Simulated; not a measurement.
Ionic part of the dielectric constant of HgF2 at 25 GPa, mode by mode

Method: DFT PBEsol, scalar-relativistic, plane waves, PAW. Settings: 420 eV plane-wave cutoff, Γ-centred 10×10×10 mesh, fixed occupations. No spin polarisation. Phonons by linear response, acoustic sum rule imposed.

It takes space group Fm-3m (No. 225, cubic). The conventional cell has a = 5.245 Å, b = 5.245 Å, c = 5.245 Å, α = 90.00°, β = 90.00°, γ = 90.00°. Around Hg (site symmetry m-3m) lie 8 F at 2.27 Å. F (site symmetry -43m) is surrounded by 4 Hg at 2.27 Å.

Spin–orbit coupling is left out, which matters for heavy elements. Other phases may be more stable at this pressure. The bands were filled as in an insulator; under compression the gap may have closed between mesh points.

The primitive cell has V = 36.07 Å³ and ε∞,zz = 3.781. Each polar mode adds Δε = (4.92064×10⁷/V)·S/ν² along z, with S its oscillator strength in e²/amu, ν in cm⁻¹ and V in Å³.

Q: From these modes, find each Δε and ε0,zz.
```json
{"ν (cm⁻¹)": "290.4", "S_zz (e²/amu)": "0.2261"}
```

A:
| ν (cm⁻¹) | Δε |
| --- | --- |
| 290.4 | 3.66 |

The sum is 3.659, so ε0,zz = 7.44; the run's tensor has 7.44.

Q: Where do the longitudinal modes lie for a wave vector along z?

A: At 407 cm⁻¹. The Lyddane–Sachs–Teller product Π(ν_LO/ν_TO)² = 1.97 matches ε0/ε∞ = 1.97.

Cost: 1 run of about 1.1 core-minutes, on Intel Xeon 6975P-C (Granite Rapids) (shared hosts).